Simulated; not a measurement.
# SiOs (Pm-3m) in the unnamed code: convergence with xc grid

Aim: find how far xc grid must go before the results for SiOs settle, at PBE. This setting moves, with any that are tied to it; all else stays.

Program: the unnamed code. These are calculated values, not measurements. Logs are shortened: lines on timing, memory, paths and dates and some standing lists are left out, and cuts for length are marked.

## Step 1: The structure

The structure is cubic, space group Pm-3m (No. 221). The conventional cell has a = 2.938 Å, b = 2.938 Å, c = 2.938 Å, α = 90.00°, β = 90.00°, γ = 90.00°. Around Os (site symmetry m-3m) lie 8 Si at 2.54 Å. Si (site symmetry m-3m) has 8 Os at 2.54 Å as nearest neighbours.

The cell comes from a database or a generator and needn't be the stable form of this composition.

## Step 2: With xc grid 1

Contents of input.yaml:

```yaml
crystal:
  lattice:
    - [2.937789, 0.0, 0.0]
    - [0.0, 2.937789, 0.0]
    - [0.0, 0.0, 2.937789]
  atoms:
    - { symbol: Os, position: [0.0, 0.0, 0.0] }
    - { symbol: Si, position: [0.5, 0.5, 0.5] }
hamiltonian:
  xc: pbe
  pseudopotentials: { kind: paw, source: jth }
kpoints:
  mp_grid: { grid: [8, 8, 8] }
scf:
  occupations: { method: cold, width: 0.05 }
output:
  forces: true
  stress: true
  eigenvalues: true
basis:
  xc_grid: 1
```

Potentials or basis: JTH PAW.

Command:

```sh
$ dft run input.yaml --threads 2 --pin off --max-ram 5632MiB --backend cpu --events-out ev --progress --plain --runs-dir out
```

Run time: 0.64 s. Hardware: 2 threads of Arm Neoverse V1, shared host; peak memory 0.26 GiB.

What came out:

| Property | Result |
| --- | --- |
| Free energy | -10129.1371 eV |
| Pressure | 5.9 GPa |
| Band gap on the k mesh | none (metal or under the smearing width) |

## Step 3: With xc grid 2

Changes to input.yaml since step 2:

```diff
@@ -20,2 +20,2 @@
 basis:
-  xc_grid: 1
+  xc_grid: 2
```

Potentials or basis: JTH PAW.

Command:

```sh
$ dft run input.yaml --threads 2 --pin off --max-ram 5632MiB --backend cpu --events-out ev --progress --plain --runs-dir out
```

Run time: 0.67 s. Hardware: 2 threads of Arm Neoverse V1, shared host; peak memory 0.27 GiB.

Results:

| Quantity | Value |
| --- | --- |
| Free energy | -10129.1371 eV |
| Pressure | 5.9 GPa |
| Band gap on the k mesh | none (metal or under the smearing width) |

## Step 4: With xc grid 3

Changes to input.yaml since step 3:

```diff
@@ -20,2 +20,2 @@
 basis:
-  xc_grid: 2
+  xc_grid: 3
```

Command:

```sh
$ dft run input.yaml --threads 2 --pin off --max-ram 5632MiB --backend cpu --events-out ev --progress --plain --runs-dir out
```

Wall time 0.7 s (2 threads of Arm Neoverse V1, shared host); peak memory 0.29 GiB.

It converged, with:

* Free energy: -10129.1370 eV
* Pressure: 5.9 GPa
* Band gap on the k mesh: none (metal or under the smearing width)

## Step 5: With xc grid 4

Changes to input.yaml since step 4:

```diff
@@ -20,2 +20,2 @@
 basis:
-  xc_grid: 3
+  xc_grid: 4
```

Command:

```sh
$ dft run input.yaml --threads 2 --pin off --max-ram 5632MiB --backend cpu --events-out ev --progress --plain --runs-dir out
```

Run time: 0.79 s. Hardware: 2 threads of Arm Neoverse V1, shared host; peak memory 0.33 GiB.

The run converged. Its results:

| Property | Result |
| --- | --- |
| Free energy | -10129.1370 eV |
| Pressure | 5.9 GPa |
| Band gap on the k mesh | none (metal or under the smearing width) |

## Step 6: With xc grid 5

Changes to input.yaml since step 5:

```diff
@@ -20,2 +20,2 @@
 basis:
-  xc_grid: 4
+  xc_grid: 5
```

Potentials or basis: JTH PAW.

Command:

```sh
$ dft run input.yaml --threads 2 --pin off --max-ram 5632MiB --backend cpu --events-out ev --progress --plain --runs-dir out
```

Output:

```text
Warning: the checks of this Os dataset prove no rule for summing its radial tables, as where they were carried onto another mesh than they were made on, and Gregory's rule is taken, under which a leading mesh point left out moves its sums only by what lay on the interval it spanned. That does not make them correct, and they differ from Quantum ESPRESSO's on this file; a re-export a fraction of a mesh step off can move them. hamiltonian.pseudopotentials.radial_quadrature: simpson_from_first_knot sums it by `pw.x`'s rule; on a PAW file no value gives `pw.x`'s numbers. What more to know: hamiltonian.pseudopotentials.radial_quadrature, in the input reference
Warning: the checks of this Si dataset prove no rule for summing its radial tables, as where they were carried onto another mesh than they were made on, and Gregory's rule is taken, under which a leading mesh point left out moves its sums only by what lay on the interval it spanned. That does not make them correct, and they differ from Quantum ESPRESSO's on this file; a re-export a fraction of a mesh step off can move them. hamiltonian.pseudopotentials.radial_quadrature: simpson_from_first_knot sums it by `pw.x`'s rule; on a PAW file no value gives `pw.x`'s numbers. What more to know: hamiltonian.pseudopotentials.radial_quadrature, in the input reference
Warning: RAYON_NUM_THREADS=2 ignored (pool sized by the plan → 2); use --threads N
Engine: dft, aarch64-unknown-linux-gnu
Pseudopotentials: kind: paw
Pseudopotential: Os, paw, valence charge 8, recommended cutoff 600 eV (normal), Os.paw
Pseudopotential: Si, paw, valence charge 4, recommended cutoff 390 eV (normal), Si.paw
Functional definition: PBE
  parameter kappa = 0.804
  parameter beta = 0.06672455060314922
  exchange = pbe_x(kappa = kappa, mu = beta*pi^2/3)
  correlation = pbe_c(beta = beta)
Crystal: 2 atoms, lattice volume = 25.355 Å³
Basis set: ecut = 600 eV, 847 PW (Γ), exchange–correlation on 150×150×150 points (125 copies of the dense FFT grid, shifted against one another)
Bands: 10, of which v1, the nominal top of the filled ones, is band 6 counted from 1 (5 counted from 0)
Symmetry: 48 space group operations
Space group: Pm-3m (ITA 221), of the structure as read, at distance tolerance 2.9e-5 Å
k-points: 35 of 512
Non-local potential: Os, projectors of the file, l = 0: 2, l = 1: 2, l = 2: 2
Non-local potential: Si, projectors of the file, l = 0: 2, l = 1: 2
PAW form: soft (Blöchl's): semilocal exchange-correlation on the pseudo side does not see the compensation charge
PAW one-centre angular grid: Os, 590 points (default); XC on 96 Gauss nodes
PAW one-centre angular grid: Si, 110 points (default); XC on 97 of its mesh's 825 points in the sphere
Initial density: superposition of atomic densities (chi_scale 0.1, normalization cell, long waves kept (reshape's long-wave potential 0.00 eV rms))
Initial wavefunctions: pseudopotential atomic-orbital guess
Functional: x = pbe(κ = 0.804, μ = 0.2195149727645171), c = pbe(β = 0.06672455060314922)
SCF iter   1: F=—  HF=-10130.110492 eV  |F-HF|=—  |Δ(HF+E_count)|=         —  Δρ=1.10e-1  dr2=3.83e0  ethr=3.10e-3  ⟨swp⟩=8.3  Hψ=3388  notcnv=0
preconditioner: auto → none  [insulator: Δε(μ)=0.064 eV  Ē_g=9.567 eV  σ=0.050 eV  W_gap=0.58  n_scr=6 (ndim 8)  ℏωp=25.5 eV  f_vac=0.003  D(μ)=1.56/eV (n_scr^D=18)  ε∞_Penn≈8.1]
SCF iter   2: F=—  HF=-10129.202188 eV  |F-HF|=—  |Δ(HF+E_count)|=   9.08e-1  S|Δr|=    0.00e0  Δρ=3.24e-2  dr2=2.51e-1  ethr=3.10e-3  ⟨swp⟩=2.3  Hψ=932  notcnv=0  defer=4
SCF iter   3: F=—  HF=-10129.137592 eV  |F-HF|=—  |Δ(HF+E_count)|=   6.46e-2  S|Δr|=    0.00e0  Δρ=4.78e-3  dr2=2.35e-3  ethr=2.10e-3  ⟨swp⟩=2.8  Hψ=623  notcnv=0  defer=4
SCF iter   4: F=—  HF=-10129.137014 eV  |F-HF|=—  |Δ(HF+E_count)|=   5.78e-4  S|Δr|=    0.00e0  Δρ=5.15e-4  dr2=2.68e-5  ethr=1.96e-5  ⟨swp⟩=1.6  Hψ=490  notcnv=0  defer=3
SCF iter   5: F=—  HF=-10129.137050 eV  |F-HF|=—  |Δ(HF+E_count)|=   3.60e-5  S|Δr|=    0.00e0  Δρ=3.22e-5  dr2=1.89e-7  ethr=2.23e-7  ⟨swp⟩=3.5  Hψ=664  notcnv=0  defer=3
SCF iter   6: F=-10129.137050 eV  HF=-10129.137050 eV  |F-HF|=4.64e-8  |Δ(HF+E_count)|=   2.92e-8  S|Δr|=    0.00e0  Δρ=4.50e-6  dr2=4.57e-9  ethr=8.33e-10  ⟨swp⟩=10.1  Hψ=2620  notcnv=0
SCF 1 converged in 6 iterations: F = -10129.137050 eV  dr2 = 4.57e-9
SCF converged after 6 iterations
Stability not checked: this state was not tested for a lower state beside it, because cold or Methfessel-Paxton smearing, or corrected tetrahedra, fill the levels in a way that the test cannot read (fill_not_monotonic; see scf.lower_state_search)
Free energy (F): -10129.137050 eV
Harris-Foulkes:  -10129.137050 eV  (|F-HF|=4.64e-8)
Internal energy: -10129.136665 eV  (E = F + TS)
E sigma→0 (E₀):  -10129.136921 eV
Entropy (-TS):   -0.000385 eV (-0.192 meV/atom)
Fermi energy:    17.148999 eV
Step filling:    the computed levels leave a gap of 0.0000 eV = 0.0 smearing widths at the electron count; against every level under it full and every level over it empty, smearing changes F+E_penalty+E_count by -0.385 meV and its σ→0 estimate by -0.256 meV
--- Per-component energies (eV) ---
  E_band       = 145.074896
  E_kinetic    = 229.153172
  E_local      = -20.621117  (includes V_loc(G=0)·N_el)
  E_nonlocal   = 99.923213
  E_hartree    = 26.074955
  E_xc         = -183.115073
  E_vxc        = -140.486028  (∫ρ·V_xc dr)
  E_paw        = -9598.485754  (= ΣΔE_a)
  E_vpaw       = -75.045049  (= ΣTr[D̂ρ^β])
  E_aug_tail   = -0.000021  (compensation charges beyond the density's cutoff)
  E_ewald      = -682.066040
  E_smearing   = -0.000385  (= −TS)
  E_closure    = 0.000000  (closes the sum)
  Σ components = -10129.137050   (vs F -10129.137050, Δ=0.00e0)
--- Forces (eV/Å), atoms counted from 1 ---
  atom   1  Os    -0.00000000    -0.00000000     0.00000000
  atom   2  Si    -0.00000000     0.00000000     0.00000000
  max |Σ_I F_I| component: 5.59e-31 eV/Å
--- Stress (GPa, compression-positive) ---
        5.899312       0.000000       0.000000
        0.000000       5.899312       0.000000
        0.000000       0.000000       5.899312
  P = ⅓ Tr σ = 5.8993 GPa (58.993 kbar)
--- Band table (eV; the first three rows and the last of 35) ---
  k-point 0: bands = ["2.9061", "11.4727", "11.4727", "16.5089", "16.5089", "16.5089", "19.2705", "19.2705", "19.2705", "26.4379"]
  k-point 1: bands = ["3.2262", "11.4732", "11.6060", "15.7252", "15.7252", "16.5689", "18.3238", "20.2652", "20.2652", "26.1907"]
  k-point 2: bands = ["4.1510", "10.9453", "11.9565", "14.5874", "14.5874", "16.7183", "17.4876", "22.0728", "22.0728", "24.3770"]
  k-point 34: bands = ["9.4715", "9.4715", "9.4715", "13.4822", "18.6853", "18.6853", "19.3476", "19.3476", "19.3476", "24.7116"]
```

It took 0.89 s on 2 threads of Arm Neoverse V1, shared host; peak memory 0.4 GiB.

Results:

```
Free energy            : -10129.1370 eV
Pressure               : 5.9 GPa
Band gap on the k mesh : none (metal or under the smearing width)
```

## Step 7: The series at a glance

```
xc grid  energy less the tightest run, at zero smearing (meV/atom)  SCF cycles  CPU time (s)  peak memory (GiB)
      1                                                      -0.04           6           1.2               0.26
      2                                                       0.00           6           1.2               0.27
      3                                                       0.00           6           1.3               0.29
      4                                                       0.00           6           1.4               0.33
      5                                                       0.00           6           1.6                0.4
```

Against the tightest run, the energy stays within 1 meV/atom from 1 on. The tightest run that finished is the yardstick and may itself not be fully converged.
